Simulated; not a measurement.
Gradients around a point defect in HfO2 with yttrium replacing Hf

Defect: yttrium replacing Hf, cell charge -1, 24 atoms; a supercell of HfO2 (fluorite type, Fm-3m) built from a computed structure from the Materials Project (it need not be an observed phase), with all atoms left at the host's positions.

```cif
data_YHf7O16
_symmetry_space_group_name_H-M 'Fm-3m'
_symmetry_Int_Tables_number 225
_cell_length_a 10.0643
_cell_length_b 10.0643
_cell_length_c 10.0643
_cell_angle_alpha 90.000
_cell_angle_beta 90.000
_cell_angle_gamma 90.000
loop_
_atom_site_label
_atom_site_type_symbol
_atom_site_symmetry_multiplicity
_atom_site_Wyckoff_symbol
_atom_site_fract_x
_atom_site_fract_y
_atom_site_fract_z
Y Y 4 a 0.0000 0.0000 0.0000
Hf2 Hf 24 d 0.2500 0.2500 0.0000
Hf8 Hf 4 b 0.5000 0.5000 0.5000
O9 O 32 f 0.3750 0.3750 0.3750
O12 O 32 f 0.8750 0.6250 0.6250
```

One atom of each set is listed; the run and its k-mesh use a cell of 24 atoms with edges of 7.12, 7.12, 7.12 Å.

The numbers come from a DFT calculation (PBE, plane waves and PAW, scalar-relativistic, 420 eV cutoff, Γ-centred 3×3×3 k-points, Fermi–Dirac smearing 0.01 eV, cell charge -1).

V_zz is the principal component of the electric field gradient with the largest magnitude, η = (V_xx − V_yy)/V_zz and C_Q = eQV_zz/h.

Moments used: Q(17O) = -25.58 mb; Q(177Hf) = 3365 mb. A dash for C_Q marks nuclei without such a moment.

Problem. List the sites by distance from the defect with their parameters.

Solution. The run is not spin-polarised.

| site | atoms alike | distance (Å) | V_zz (10²¹ V/m²) | η | C_Q (MHz) |
| --- | --- | --- | --- | --- | --- |
| Y | 1 | 0.00 | 0.00 | – | – |
| O12 | 8 | 2.18 | -2.06 | 0.00 | 1.27 |
| Hf2 | 6 | 3.56 | 3.32 | 0.56 | 270 |
| O9 | 8 | 4.17 | -0.24 | 0.00 | 0.147 |
| Hf8 | 1 | 5.03 | 0.00 | – | 0 |

In the pure host every site is cubic and has no gradient, so all of these come from the defect and its images.

The impurity has 8 O at 2.18 Å.

The defect repeats with the cell of 24 atoms, so it feels its images. Hf2, O9 and Hf8 lie about as near to a second image as to the first, so V_zz and η there (zeros too) aren't those beside a lone defect. This high-symmetry form of HfO2 is unstable when cold, to shifts of the oxygen columns, towards the tetragonal form. The symmetry of the cell holds that distortion back, wholly or in part, and it would change the field gradients, the more the larger the distortion. A uniform background compensates the cell's charge. Without spin–orbit coupling the gradients at and beside Hf can be off by some per cent, at some sites by more. The cell keeps the host's lattice, and with the defect in it the PBE pressure is 12 GPa (in a charged cell this depends on the convention for the mean potential). The neighbours have not yet relaxed around the defect (largest force 2.0 eV/Å), and relaxing can change the values around it severalfold.

The run took 29 s of wall time (29 s of CPU time) and 0.72 GiB at its peak, on 1 thread of Arm Neoverse V2 (aarch64; 8 cores open to the job, memory cap 2.5 GiB, no GPU), a shared host with a load of 0.2 a core.
